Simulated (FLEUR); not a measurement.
TiSi:

```
Ti Si
1.0
     3.79895    0.00000    0.00000
     0.00000    1.80670    2.13948
     0.00000   -1.80670    2.13948
Ti Si
1 1
Direct
  0.00000 0.04484 0.04484
  0.50000 0.55666 0.55666
```

The cell comes from a database or a generator and needn't be the stable form of this composition.

- Program: FLEUR MaX-R8.1 (later development tree)
- Task: single point
- Functional: PBEsol
- Potentials or basis: all-electron
- Basis: FLAPW
- Kmax: 4.69 1/bohr
- k mesh: 7 × 10 × 10
- Occupations: fermi-dirac, width 0.05 eV
- Spin: no spin polarisation
- Gmax: 14.5 1/bohr
- Muffin-tin radii: Ti 2.36, Si 2.09 bohr
- lmax: Ti 10, Si 9
- lnonsphr: Ti 10, Si 9
- Local orbitals a species: Ti 5, Si 4
- Max iterations: 60
- Mixing factor: 0.05
- Mixer: Anderson
- Mixer history: 15

On this cell: largest force 0.042 eV/Å; band gap on the k mesh none (metal or under the smearing width).

The same run follows on a disturbed copy (atoms moved at random, drawn with an rms of 0.05 Å):

```
CELL_PARAMETERS angstrom
3.79895 0.00000 0.00000
0.00000 1.80670 2.13948
0.00000 -1.80670 2.13948
ATOMIC_POSITIONS crystal
Ti 0.00184 0.04529 0.05944
Si 0.50296 0.55585 0.56563
```

Question: What changes?

Answer: The energy (extrapolated to zero smearing) moves by -0.1 meV/atom; largest force 0.067 eV/Å; band gap on the k mesh none (metal or under the smearing width).

Forces in eV/Å, atoms in the order of the input:
```
Ti   0.035  0.049  0.029
Si  -0.035 -0.049 -0.029
```

Of two timed runs behind this (PBEsol single point; inputs of 2 atoms), the shorter took 3.5 min of wall time and the longer 13 min, on one thread of AMD EPYC 9R45 (Zen 5). Launch command: `inpgen -f crystal.txt -profile fastHighL; fleur_MPI`. The hosts were shared with other jobs.
